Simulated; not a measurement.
# InAs: do energies and stresses tell the same story?

Level of theory: DFT r2SCAN, scalar-relativistic, plane waves, PAW.

Plane waves to 500 eV, a k mesh through Γ of 12×12×6 on the computed 4-atom cell and Gaussian smearing (0.01 eV); no spin polarisation.

Relaxed cell: P6_3mc, a = 4.310 Å, b = 4.310 Å, c = 7.082 Å, α = 90.00°, β = 90.00°, γ = 120.00°, 4 atoms in the primitive cell. This wurtzite form isn't the usual stable structure of the compound.

Energies at zero smearing and pressures from the stress tensor, at volumes with shape and atoms relaxed:
```
V (Å³/atom) E − E(first) (meV/atom) P (GPa)
     26.772                     0.00     4.15
     27.626                   -16.00     1.92
     28.481                   -21.07     0.04
     29.335                   -16.92    -1.54
     30.190                    -5.06    -2.87
```

Check P = −dE/dV between neighbouring volumes, and get the bulk modulus from the pressures alone.

With 1 eV/Å³ = 160.2 GPa:
| middle V (Å³/atom) | −ΔE/ΔV (GPa) | mean P (GPa) |
| --- | --- | --- |
| 27.199 | 3.000 | 3.032 |
| 28.054 | 0.950 | 0.977 |
| 28.908 | -0.779 | -0.751 |
| 29.762 | -2.223 | -2.205 |

The two differ by 0.03 GPa at most. The mean of two end pressures misses the average over a step by about ΔV² P″/12, up to 0.03 GPa here; with that taken off 0.00 GPa remains. Around V = 28.481 Å³/atom, the two neighbours give B = −V ΔP/ΔV = 28.481 × 3.46 / 1.709 = 57.6 GPa, against B0 = 57.2 GPa from the Birch–Murnaghan fit of the energies.

Cost: 6 runs of about 16 core-minutes in all, on Intel Xeon Platinum 8375C (Ice Lake) (shared hosts).